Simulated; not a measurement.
## ZrB (Fm-3m), a vibration from a frozen displacement

These are results of an electronic-structure code, DFT PBEsol, scalar-relativistic, plane waves, PAW, not measurements. Settings: plane waves to 420 eV, k-mesh 18×18×18 (Γ-centred), Gaussian smearing 0.15 eV. No spin polarisation. Energies are free energies at this smearing, counted from the undisturbed cell; pressure is positive in compression.

Zero of the scan (as given, not relaxed at this level; it stands at 29.4 GPa, and it needn't be the usual structure):

```xyz
2
Lattice="0.0000 2.3250 2.3250 2.3250 0.0000 2.3250 2.3250 2.3250 0.0000" Properties=species:S:1:pos:R:3 pbc="T T T"
Zr    0.0000    0.0000    0.0000
B     2.3250    2.3250    2.3250
```

Every Zr atom is moved by x along the Cartesian unit vector (0.000, -0.707, -0.707); the cell and all other atoms stay fixed. The cell's volume is 25.14 Å³; the moved atoms weigh 91.224 u together and the others 10.810 u. Some rows repeat others by symmetry and weren't run.

```csv
x (Å),ΔE (meV/cell),total force on the moved atoms along the move (eV/Å),pressure (GPa)
-0.5000,1389.30,5.6707,43.5853
-0.4375,1055.82,4.9817,40.3268
-0.3750,767.74,4.2380,37.4737
-0.3125,526.12,3.4944,35.0467
-0.2500,331.20,2.7413,33.0276
-0.1875,183.03,2.0027,31.4391
-0.1250,80.21,1.2964,30.3019
-0.0625,19.92,0.6387,29.6320
0.0000,0.00,0.0000,29.4099
0.0625,19.92,-0.6387,29.6320
0.1250,80.21,-1.2964,30.3019
0.1875,183.03,-2.0027,31.4391
0.2500,331.20,-2.7413,33.0276
0.3125,526.12,-3.4944,35.0467
0.3750,767.74,-4.2380,37.4737
0.4375,1055.82,-4.9817,40.3268
0.5000,1389.30,-5.6707,43.5853
```

Problem. What frequency belongs to this motion?

Solution. The force constant is k = −dF/dx = 10.219 eV/Å², from the parabola through x = -0.0625, 0 and 0.0625. In every cell the moved atoms swing against the rest, so the mass is μ = m₁m₂/(m₁ + m₂) = 9.665 u, and ν̃ = 521.5 cm⁻¹ × √(|k|/μ) = 536 cm⁻¹, at this cell's pressure of 29.4 GPa. To first order in x, and within 1 %, the force on every atom lies along the move and, within each of the two groups, in proportion to the atom's mass, so this is itself a mode at the zone centre of this cell.

Problem. How far does the harmonic law reach?

Solution. At x = -0.500 Å, kx²/2 = 1277.32 meV against the computed 1389.30 meV (+8.8 %): the well stiffens in this direction at large amplitude.

Problem. The pressure changes with x². What does that say about the frequency under compression?

Solution. With E = k(V)x²/2, k ∝ V^(−2γ) and x scaling with the cell as V^(1/3), P − P0 = −∂E/∂V = (2γ − 2/3) ΔE/V. At x = 0.1250 Å, V(P − P0) = 25.14 × 0.89199 / 160.2 eV = 139.94 meV and ΔE = 80.21 meV, so γ = 1/3 + V(P − P0)/(2ΔE) = 1.21. This is the Grüneisen parameter of the motion under uniform scaling of the cell: shrinking the cell evenly by 1 % in volume raises the frequency by about 1.21 %.

In a metal these slopes depend on the k mesh and the smearing.

Cost: 9 of the runs behind this (PBEsol single point; inputs of 2 atoms) took 4 to 38 s of wall time each (median 26 s), on one thread of Arm Neoverse V1 or Arm Neoverse V2. Launch command: `dft run input.yaml --threads 1 --pin off --max-ram 2560MiB --backend cpu --events-out ev --progress --plain --runs-dir out`. The hosts were shared, so the times are rough. The program was a development build.
